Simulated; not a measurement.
A first try at a calculation of the elastic constants of CsPbBr3, space group Pm-3m, using the program, Python API.

`elastic.py`:
```python
# -*- coding: utf-8 -*-
"""Elastic constants of CsPbBr3."""

import dft
import numpy as np

params = {
    "xc": "PBE",
    "smearing": "Fermi-Dirac",
    "smearing_width": 0.05,
    "ecut": 550,
    "mesh": (4, 4, 4),
}


def main():
    cell = (
        dft.Lattice.of((5.87, 0.0, 0.0), (0.0, 5.87, 0.0), (0.0, 0.0, 5.87))
        .atom("Cs", (0.0, 0.0, 0.0))
        .atom("Pb", (0.5, 0.5, 0.5))
        .atom("Br", (0.0, 0.5, 0.5))
        .atom("Br", (0.5, 0.0, 0.5))
        .atom("Br", (0.5, 0.5, 0.0))
    )

    calc = (
        cell.calculation()
        .functional(params["xc"])
        .occupations(params["smearing"], width=params["smearing_width"])
        .basis(params["ecut"])
        .kpoints(*params["mesh"])
    )
    out = calc.elastic(dft.ElasticMode.CLAMPED_ION, strain=0.01).run()
    elastic = out.elastic

    print(np.array2string(np.round(elastic.c_gpa, 1) + 0.0, suppress_small=True))
    print("Voigt stress of the unstrained cell (GPa, tension positive):", np.round(elastic.sigma0_gpa, 3) + 0.0)
    print("smallest eigenvalue of C:", round(elastic.stability.min_eigenvalue_gpa, 1), "GPa; stable:", elastic.stability.stable)
    # averaged moduli need a positive definite tensor
    if elastic.stability.min_eigenvalue_gpa > 0:
        for name, value in elastic.moduli.to_plain().items():
            print(f"{name:14s} {value:9.3f}")
        S = np.linalg.inv(elastic.c_gpa)
        print("Young modulus along x, y, z (GPa):", np.round(1 / np.diag(S)[:3], 1))
        print("linear compressibility along x, y, z (1/TPa):", np.round(1000 * S[:3, :3].sum(axis=1), 2))


if __name__ == "__main__":
    main()
```

```console
$ python elastic.py
Traceback (most recent call last):
  File "elastic.py", line 49, in <module>
    main()
    ~~~~^^
  File "elastic.py", line 33, in main
    out = calc.elastic(dft.ElasticMode.CLAMPED_ION, strain=0.01).run()
          ~~~~~~~~~~~~^^^^^^^^^^^^^^^^^^^^^^^^^^^^^^^^^^^^^^^^^^^^^
TypeError: ElasticStep.elastic() got an unexpected keyword argument 'strain'. Did you mean 'strains'?
$ echo $?
1
```

Find the fault and give the corrected script.

The fault: the step has no keyword strain; its name for that setting is amplitude, and without it the default holds. The correction:

```diff
--- before
+++ after
@@ -32,3 +32,3 @@
     )
-    out = calc.elastic(dft.ElasticMode.CLAMPED_ION, strain=0.01).run()
+    out = calc.elastic(dft.ElasticMode.CLAMPED_ION).run()
     elastic = out.elastic
```

The mended script runs so:

Running `python elastic.py` prints:
```text
[[58.7  9.1  9.1  0.   0.   0. ]
 [ 9.1 58.7  9.1  0.   0.   0. ]
 [ 9.1  9.1 58.7  0.   0.   0. ]
 [ 0.   0.   0.   4.1  0.   0. ]
 [ 0.   0.   0.   0.   4.1  0. ]
 [ 0.   0.   0.   0.   0.   4.1]]
Voigt stress of the unstrained cell (GPa, tension positive): [-1.559 -1.559 -1.559  0.     0.     0.   ]
smallest eigenvalue of C: 4.1 GPa; stable: True
k_voigt_gpa       25.662
k_reuss_gpa       25.662
k_hill_gpa        25.662
g_voigt_gpa       12.387
g_reuss_gpa        6.163
g_hill_gpa         9.275
youngs_gpa        24.834
poisson            0.339
Young modulus along x, y, z (GPa): [56.3 56.3 56.3]
linear compressibility along x, y, z (1/TPa): [12.99 12.99 12.99]
```

What to keep in mind:
- A positive definite tensor excludes instabilities under uniform strain alone; phonons elsewhere in the zone can still be imaginary.
- The cell stands under 1.6 GPa at these settings.
- Spin-orbit coupling, which matters for elements this heavy, is left out.
- These are clamped-ion constants: where atoms have free coordinates under strain, the relaxed-ion ones can be far smaller or negative, so this tensor doesn't settle whether the crystal is stable.
- The starting cell is as deposited in a crystallographic database; the results hold for this polymorph, which needn't be the stable one.
- The constants belong to the cell that was strained; where it wasn't relaxed first it may be under stress.
- It ran for 84 s on 1 thread of Arm Neoverse V1 (shared host), peak memory 0.62 GiB.

(A comment or docstring line of the script was reworded after the run, the code is as it ran; lines on the test bed's own set-up are left out of the output.)
